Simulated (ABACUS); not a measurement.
# HfRu under changes of volume

One of the cells (16.896 Å³/atom); the others are scaled copies at fixed shape and fractional positions:

```xyz
2
Lattice="3.2330 0.0000 0.0000 0.0000 3.2330 0.0000 0.0000 0.0000 3.2330" Properties=species:S:1:pos:R:3 pbc="T T T"
Hf    0.0000    0.0000    0.0000
Ru    1.6165    1.6165    1.6165
```

- Program: ABACUS 3.10.1
- Functional: PBE
- Potentials or basis: PseudoDojo NC SR 0.4.1 PBE standard
- Cutoff: 1361 eV
- Density cutoff: 5442 eV
- Basis: DZP LCAO (the cutoffs set its grid)
- k mesh: 8 × 8 × 8
- Occupations: fermi-dirac, width 0.05 eV
- Spin: no spin polarisation

| volume (Å³/atom) | energy over the lowest point (meV/atom) | pressure (GPa) |
| --- | --- | --- |
| 15.882 | 69.29 | 18.1 |
| 16.220 | ? | ? |
| 16.558 | 14.60 | 7.8 |
| 16.896 | 2.79 | 3.3 |
| 17.234 | 0.00 | -0.6 |
| 17.572 | 5.19 | -4.3 |
| 17.910 | 17.81 | -7.6 |

What does the run at 16.220 Å³/atom give?

Energy over the lowest point 36.56 meV/atom; pressure 12.7 GPa.

Worked out: A Birch-Murnaghan fit of order 3 (a polynomial in V^(-2/3)) to the other rows has its minimum at 17.18 Å³/atom with B0 = V·E''(V) = 198 GPa and B' = 4.3. It gives 36.41 meV/atom at 16.220 Å³/atom, against the run's 36.56, and -dE/dV = 12.9 GPa, against 12.7.

Energies are extrapolated to zero smearing.

Caveats: the atomic orbitals were generated for these runs and aren't a published set; the basis of atomic orbitals isn't converged, which shifts pressures, moduli and gaps.

Timing: 7 timed runs behind this (PBE equation of state; inputs of 2 atoms) needed 6.4 to 7.5 s of wall time each (median 6.8 s), on 4 MPI ranks of Intel Xeon Platinum 8581C (Emerald Rapids). Launch command: `OMP_NUM_THREADS=1 mpirun -np 4 abacus > log`. The hosts were shared with other jobs, which can slow a run.
